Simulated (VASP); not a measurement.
Wanted: the native input for a VASP 6.6.1 run.

```
Task                   : single point
Functional             : PBE
Dispersion             : D3(BJ)
Potentials or basis    : VASP PAW PBE potentials, release 64 (O, Ni)
Cutoff                 : 520 eV
k mesh                 : 12 × 12 × 1
Occupations            : gaussian, width 0.05 eV
Spin                   : no spin polarisation
Dipole correction      : yes
Further INCAR settings : ALGO = Fast; EDIFF = 1e-06; NBANDS = 31
```

The structure of NiO2 lies in POSCAR:

```
NiO2
1.0
    2.8111758300      0.0000000000      0.0000000000
   -1.4055879150      2.4345370124      0.0000000000
    0.0000000000      0.0000000000     21.2823426059
O Ni
4 2
Direct
    0.9966340669      0.9932681338      0.2114428888
    0.6632972244      0.3265944488      0.3003039384
    0.9966305577      0.4932611154      0.4201215754
    0.6632937152     -0.1734125696      0.5089826250
    0.3299656456      0.6599312913      0.2558734136
    0.3299621365      0.1599242729      0.4645521002
```

The cell isn't the ideal one: upper layer slid by (2/6, 1/6) of the cell.

One way to write it, as run:

INCAR

```
SYSTEM = NiO2
PREC = Accurate
ENCUT = 520
EDIFF = 1E-6
ISMEAR = 0
SIGMA = 0.05
LREAL = .FALSE.
LASPH = .TRUE.
NELM = 60
ALGO = Fast
ISIF = 2
LWAVE = .FALSE.
LCHARG = .FALSE.
LDIPOL = .TRUE.
IDIPOL = 3
DIPOL = 0.5 0.5 0.360
GGA = PE
IVDW = 12
NBANDS = 31
```

KPOINTS

```
regular mesh
0
G
  12 12 1
  0 0 0
```

Potentials or basis: VASP PAW PBE potentials, release 64 (O, Ni).

Run with:

```bash
$ cat potpaw_PBE.64/O/POTCAR potpaw_PBE.64/Ni/POTCAR > POTCAR
$ mpirun -np 1 vasp_std > vasp.out
```

Results of the run:

```yaml
Largest_force: 0.087 eV/Å
Band_gap_on_the_k_mesh: 0.98 eV, indirect (least direct gap 1.23 eV)
Dispersion_energy_per_atom: -0.130 eV
```

Run time: 8.3 min on 1 thread of Intel(R) Xeon(R) Platinum 8488C (Sapphire Rapids) (shared host), peak memory 0.45 GiB.
